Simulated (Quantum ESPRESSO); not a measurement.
Here is a Quantum ESPRESSO 7.5 calculation.

File pw.in:

```
&CONTROL
  calculation = 'scf'
  prefix = 'pwscf'
  outdir = './tmp'
  pseudo_dir = './pseudo'
  tprnfor = .true.
  tstress = .true.
  disk_io = 'nowf'
/
&SYSTEM
  ibrav = 0
  nat = 8
  ntyp = 2
  ecutwfc = 60
  ecutrho = 440
  nbnd = 40
  occupations = 'smearing'
  smearing = 'fd'
  degauss = 0.00367493
/
&ELECTRONS
  conv_thr = 1.6d-09
  electron_maxstep = 120
  mixing_beta = 0.5
/
ATOMIC_SPECIES
Hf   178.4900 Hf-sp.oncvpsp.upf
S     32.0600 s_pbe_v1.4.uspp.F.UPF
CELL_PARAMETERS angstrom
   5.1340115123    0.0000000000    0.0000000000
   0.0000000000    3.5988844500    0.0000000000
  -1.2058819440    0.0000000000    9.0894540011
ATOMIC_POSITIONS crystal
Hf     0.7144151500    0.2500000000    0.3486404600
Hf     0.2855848500    0.7500000000    0.6513595400
S      0.4728427800    0.7500000000    0.1780485500
S      0.5271572200    0.2500000000    0.8219514500
S      0.7622976400    0.7500000000    0.5519010100
S      0.2377023600    0.2500000000    0.4480989900
S      0.1242709600    0.2500000000    0.8218152200
S      0.8757290400    0.7500000000    0.1781847800
K_POINTS automatic
5 7 3 0 0 0
```

Potentials or basis: SSSP 1.3 efficiency PBE.

Launch:

```console
$ OMP_NUM_THREADS=1 mpirun -n 2 pw.x -nk 2 -in pw.in > pw.out
```

Estimate the pressure.

2.0 GPa.

Estimate the band gap on the k mesh.

1.13 eV, indirect (least direct gap 1.16 eV).

Forces on the atoms (eV/Å):
```
Hf   0.002  0.000  0.080
Hf  -0.002  0.000 -0.080
S   -0.442  0.000 -0.074
S    0.442  0.000  0.074
S   -0.005  0.000  0.148
S    0.005  0.000 -0.148
S   -0.447  0.000  0.084
S    0.447  0.000 -0.084
```

Caveat: spin-orbit coupling is left out, which moves the levels of the heavy elements; an odd mesh through Γ misses points on the zone boundary, where band edges often lie; this functional lacks dispersion, which binds the layers, so the pressure and a relaxed spacing across them are unreliable.

The gap isn't set beside the measured one, since this odd mesh misses points on the zone boundary.

The PBE single point behind this (8 atoms in its input) took 2.5 min on 2 MPI ranks of Arm Neoverse V2. The host was shared with other jobs.
